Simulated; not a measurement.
**Relaxation of Hf8O16F**

The calculation used DFT PBE, scalar-relativistic, plane waves, PAW. (420 eV cutoff, 2×2×2 k-mesh, shifted by half a step, Gaussian smearing of 0.01 eV, collinear spin)

What was changed: F interstitial, charge +0, atoms relaxed at the host's cell.

Spin-orbit coupling is left out, which matters for the bands and energies of heavy elements.

In a supercell of 25 atoms the defect feels its periodic images.

Command:

```bash
dft run input.yaml --threads 4 --pin off --max-ram 10240MiB --backend cpu --events-out ev --progress --plain --runs-dir out
```

Input:

```yaml
crystal:
  lattice:
    - [0.0, -5.0692310538, 5.1009634478]
    - [0.0, -5.0692310538, -5.1009634478]
    - [5.2938029111, 5.0692310538, 0.0]
  atoms:
    - { symbol: Hf, position: [0.5031562814, 0.2631706526, 0.0326151407] }
    - { symbol: Hf, position: [0.0031562814, 0.7631706526, 0.0326151407] }
    - { symbol: Hf, position: [0.9705411407, 0.2305555119, 0.4673848593] }
    - { symbol: Hf, position: [0.4705411407, 0.7305555119, 0.4673848593] }
    - { symbol: Hf, position: [0.5194444881, 0.2794588593, 0.5326151407] }
    - { symbol: Hf, position: [0.031705972, 0.7801949736, 0.5457155002], spin: 0.167 }
    - { symbol: Hf, position: [0.9868293474, 0.2468437186, 0.9673848593] }
    - { symbol: Hf, position: [0.4868293474, 0.7468437186, 0.9673848593] }
    - { symbol: O, position: [0.8401509029, 0.449271934, 0.3500164601], spin: 0.167 }
    - { symbol: O, position: [0.3404753398, 0.9573225972, 0.3653937409] }
    - { symbol: O, position: [0.9750815989, 0.0919288563, 0.1346062591] }
    - { symbol: O, position: [0.4693358129, 0.5799059963, 0.1147122344], spin: 0.167 }
    - { symbol: O, position: [0.8781164375, 0.3882548088, 0.7291834876] }
    - { symbol: O, position: [0.3781164375, 0.8882548088, 0.7291834876] }
    - { symbol: O, position: [0.1489329499, 0.1590713212, 0.7708165124] }
    - { symbol: O, position: [0.6489329499, 0.6590713212, 0.7708165124] }
    - { symbol: O, position: [0.8570320225, 0.8826731119, 0.2612886904], spin: 0.167 }
    - { symbol: O, position: [0.3617451912, 0.3718835625, 0.2708165124] }
    - { symbol: O, position: [0.5909286788, 0.1010670501, 0.2291834876] }
    - { symbol: O, position: [0.0909286788, 0.6010670501, 0.2291834876] }
    - { symbol: O, position: [0.6550521469, 0.295256033, 0.8756906505], spin: 0.167 }
    - { symbol: O, position: [0.1580711437, 0.7749184011, 0.8653937409] }
    - { symbol: O, position: [0.7926774028, 0.9095246602, 0.6346062591] }
    - { symbol: O, position: [0.2926774028, 0.4095246602, 0.6346062591] }
    - { symbol: F, position: [0.7401844713, 0.5785724057, 0.1563789055], spin: 0.167 }
  host:
    lattice:
      - [5.2938029111, 0.0, 0.0]
      - [0.0, 5.0692310538, 0.0]
      - [0.0, 0.0, 5.1009634478]
    atoms:
      - { symbol: Hf, position: [0.0326151407, 0.2662882067, 0.2399856288] }
      - { symbol: Hf, position: [0.4673848593, 0.2662882067, 0.7399856288] }
      - { symbol: Hf, position: [0.5326151407, 0.7337117933, 0.2399856288] }
      - { symbol: Hf, position: [0.9673848593, 0.7337117933, 0.7399856288] }
      - { symbol: O, position: [0.3653937409, 0.0675958039, 0.3831527426] }
      - { symbol: O, position: [0.1346062591, 0.0675958039, 0.8831527426] }
      - { symbol: O, position: [0.7291834876, 0.4628122413, 0.4898616287] }
      - { symbol: O, position: [0.7708165124, 0.4628122413, 0.9898616287] }
      - { symbol: O, position: [0.2708165124, 0.5371877587, 0.9898616287] }
      - { symbol: O, position: [0.2291834876, 0.5371877587, 0.4898616287] }
      - { symbol: O, position: [0.8653937409, 0.9324041961, 0.3831527426] }
      - { symbol: O, position: [0.6346062591, 0.9324041961, 0.8831527426] }
basis:
  ecutwfc: 420
  xc_grid: 2
kpoints:
  mp_grid: { grid: [2, 2, 2], shift: [0.5, 0.5, 0.5] }
hamiltonian:
  xc: pbe
scf:
  occupations: { method: gaussian, width: 0.01 }
output:
  forces: true
  stress: false
  eigenvalues: true
  populations: true
  charged_corrections:
    defect_position: [0.75, 0.58333333, 0.16666667]
    epsilon: [[21.1335, 0.0, 0.0], [0.0, 26.955, 0.0], [0.0, 0.0, 24.4134]]
  write_density: true
  write_potential: true
  elf: true
  volumetric_format: npy
magnetization:
  spin_polarized: true
relax:
  adjacent_minimum: "off"
  f_tol: 0.025
  max_steps: 45
```

F is the free energy.

Steps:

| step | F − F(1) (eV) | largest force component (eV/Å) |
| --- | --- | --- |
| 1 | 0.0000 | 4.984 |
| 2 | -2.5185 | 2.201 |
| 3 | -3.5514 | 1.187 |
| 4 | -3.9048 | 0.696 |
| 5 | -4.0471 | 0.429 |
| 6 | -4.1210 | 0.269 |
| 7 | -4.1587 | 0.276 |
| 8 | -4.1965 | 0.388 |
| 9 | -4.2787 | 0.482 |
| 10 | -4.4470 | 0.454 |
| 11 | -4.4994 | 0.495 |
| 12 | -4.5567 | 0.299 |
| 13 | -4.5609 | 0.232 |
| 14 | -4.5721 | 0.033 |
| 15 | -4.5725 | 0.013 |

Relaxed structure:

```xyz
25
Lattice="0.0000 -5.0692 5.1010 0.0000 -5.0692 -5.1010 5.2938 5.0692 0.0000" Properties=species:S:1:pos:R:3 pbc="T T T"
Hf    0.2270   -3.7456    1.2041
Hf    0.2133   -3.6730   -3.8609
Hf    2.5107   -3.7005    3.7318
Hf    2.7273   -3.9143   -1.4555
Hf    2.7851   -1.4482    1.0501
Hf    2.7948   -1.3534   -3.8300
Hf    5.1523   -1.5028    3.8748
Hf    5.1473   -1.3144   -1.3415
O     1.9761   -4.6794    1.8791
O     2.1721   -4.7356   -3.3322
O     0.7970   -4.8235    4.5825
O     0.8490   -4.6683   -0.8574
O     3.9060   -2.5840    2.4611
O     3.9171   -2.5874   -2.6705
O     4.0760    2.1400   -0.0866
O     4.0698   -2.8889   -0.1051
O     1.4498   -7.4794   -0.0630
O     1.3990   -2.3960   -0.0354
O     1.2594   -2.3365    2.4887
O     1.2491   -2.3545   -2.5889
O     4.7285    0.2909    2.8824
O     4.6552   -0.2826   -3.1751
O     3.3379   -5.6186   -0.5074
O     3.2393   -0.4703   -0.8474
F    -0.3989   -5.8266    0.8690
```

The run converged. Time: 2.9 min on 4 threads of Intel(R) Xeon(R) 6975P-C (Granite Rapids), with other jobs on the host, peak memory 1.5 GiB.